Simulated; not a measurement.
An input for the program (LaS):

input.yaml

```yaml
crystal:
  lattice:
    - [0.0, 2.927, 2.927]
    - [2.927, 0.0, 2.927]
    - [2.927, 2.927, 0.0]
  atoms:
    - { symbol: La, position: [0.0, 0.0, 0.0] }
    - { symbol: S, position: [0.5, 0.5, 0.5] }
hamiltonian:
  xc: pbesol
  pseudopotentials: { kind: paw }
  hubbard: { sites: [{ species: La, l: f, u_eff: 6.0 }], double_counting: fll }
kpoints:
  mp_grid: { grid: [8, 8, 8] }
scf:
  occupations: { method: fixed }
output:
  forces: true
  stress: true
  eigenvalues: true
basis:
  xc_grid: 3
```

Potentials or basis: built-in PAW.

Run with:

```sh
$ dft run input.yaml --threads 1 --pin off --max-ram 2560MiB --backend cpu --events-out ev --progress --plain --runs-dir out
```

Question: Does this run start?

Answer: The run stopped without a result. It printed:

Output:

```text
Error: inconsistent input (scf.occupations.method, magnetization): a σ = 0 step fill (method: fixed, or a smearing width below the step floor) cannot realise an odd electron count (17) without a locked total moment — the per-k integer fill puts the same N_el/2 bands in each spin channel; set magnetization.spin_polarized: true with magnetization.spin_locking.lock_magnetization: hard and an odd magnetization.initial_magnetization (the unpaired electron then fills one channel), or use a smearing method with a finite width, such as fermi_dirac
```

Cost: the PBEsol+U single point behind this (2 atoms in its input) lasted 0.23 s of wall time on one thread of Arm Neoverse V1, with a peak memory of 0.084 GiB. The host was shared, and the program was a development build.
